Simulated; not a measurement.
Here is a calculation.

The input input.yaml:

```yaml
crystal:
  lattice:
    - [3.355, 0.0, 0.0]
    - [-1.6775, 2.9055152297, 0.0]
    - [0.0, 0.0, 6.134]
  atoms:
    - { symbol: Se, position: [0.6666666667, 0.3333333333, 0.75] }
    - { symbol: Se, position: [0.3333333333, 0.6666666667, 0.25] }
    - { symbol: V, position: [0.0, 0.0, 0.0], spin: 2.0 }
hamiltonian:
  xc: { exchange: rpw86, correlation: pbe }
  pseudopotentials: { kind: paw }
  dispersion: rvv10
magnetization:
  spin_polarized: true
kpoints:
  mp_grid: { grid: [9, 9, 5] }
scf:
  occupations: { method: fermi_dirac, width: 0.05 }
output:
  forces: true
  stress: true
relax:
  f_tol: 0.01
  max_steps: 40
  cell: { stress_tol: 0.05 }
```

Potentials or basis: built-in PAW.

Run with:

```bash
$ dft run input.yaml --threads 2 --pin off --max-ram 5120MiB --backend cpu --events-out ev --progress --plain --runs-dir out
```

Problem. What does it give for the net moment?

Solution. 0.77 μB per cell.

Problem. Estimate the space group after relaxing (to 0.05 Å).

Solution. P-3m1 (No. 164).

Problem. Estimate the site moments.

Solution. Se -0.05; V +0.78 μB.

Problem. What does it give for the absolute moment?

Solution. 1.07 μB per cell.

The path:
```tsv
step	energy change (eV)	largest force (eV/Å)	volume (Å³)
1	0.0000	0.7129	59.79
2	-0.0505	0.1790	61.69
3	-0.0509	0.0639	63.52
4	-0.0540	0.0002	62.44
5	-0.0547	0.0000	62.44
```

Caveat: the plane-wave basis is chosen anew once the cell has moved, so the energies of steps on either side of that aren't comparable; the PAW data sets come from PBE, with cores solved anew for the run's functional, which leaves a small shift of forces and pressure. Zero-point motion and thermal expansion aren't in these numbers.

Timing: the run behind this (3 atoms in its input) needed 21 s of wall time on 2 threads of Intel Xeon 6975P-C (Granite Rapids), with a peak memory of 0.56 GiB. The host was shared, so the time is rough. The program was a development build.
